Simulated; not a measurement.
Crystal: Ga2O3.

```xyz
10
Lattice="2.3179 1.2581 4.4743 -2.5510 1.4287 4.5492 0.0312 -3.0044 4.6137" Properties=species:S:1:pos:R:3 pbc="T T T"
Ga   -0.0777   -0.1081    4.8541
Ga   -0.0329   -0.0594    1.9775
Ga   -0.1181   -0.2075    8.7913
Ga   -0.1558   -0.2684   11.6644
O    -1.1324    1.2958    7.9375
O    -0.8006   -1.7461    8.0079
O     1.5577   -0.0994    7.9207
O     0.9209   -1.6026    5.6984
O     0.6070    1.4082    5.6278
O    -1.7774   -0.2001    5.7061
```

The cell isn't the ideal one: cell sheared at random, sigma 0.03, atoms nudged by 0.01 Å.

Base run:

```yaml
Program: an electronic-structure code
Functional: r2SCAN
Potentials_or_basis: built-in PAW
Cutoff: 500 eV
Density_cutoff: 2000 eV
k_mesh: 7 × 7 × 6
Occupations: fermi-dirac, width 0.05 eV
Spin: no spin polarisation
```

Its results: band gap on the k mesh 3.35 eV, indirect (least direct gap 3.54 eV); pressure 2.8 GPa; largest force 0.983 eV/Å.

The run is repeated on the same cell with these changes: functional from r2SCAN to PBEsol; cutoff from 500 eV to 420 eV; density cutoff from 2000 eV to 1680 eV. What comes out?

Band gap on the k mesh 2.59 eV, indirect (least direct gap 2.78 eV); pressure 4.3 GPa; largest force 0.951 eV/Å.

r2SCAN gives the wider gap, since meta-GGAs in the generalised Kohn-Sham scheme recover part of the derivative discontinuity.

Caveats: odd divisions of the mesh miss points on the zone boundary, where band edges often lie, so the gap on the mesh can be too wide; the PAW data sets come from PBE, with cores solved anew for the run's functional, which leaves a small shift of forces and pressure; the density of states is complete only up to the lowest level of the last band computed.

A k mesh can miss the band edges.

Not every run made on this cell is shown here.

Timing: of two timed runs behind this (inputs of 10 atoms), the shorter took 2 min of wall time and the longer 3 min, on 4 threads of Arm Neoverse V2. Launch command: `dft run input.yaml --threads 4 --pin off --max-ram 11264MiB --backend cpu --events-out ev --progress --plain --runs-dir out`. The hosts were shared with other jobs. The program was a development build.
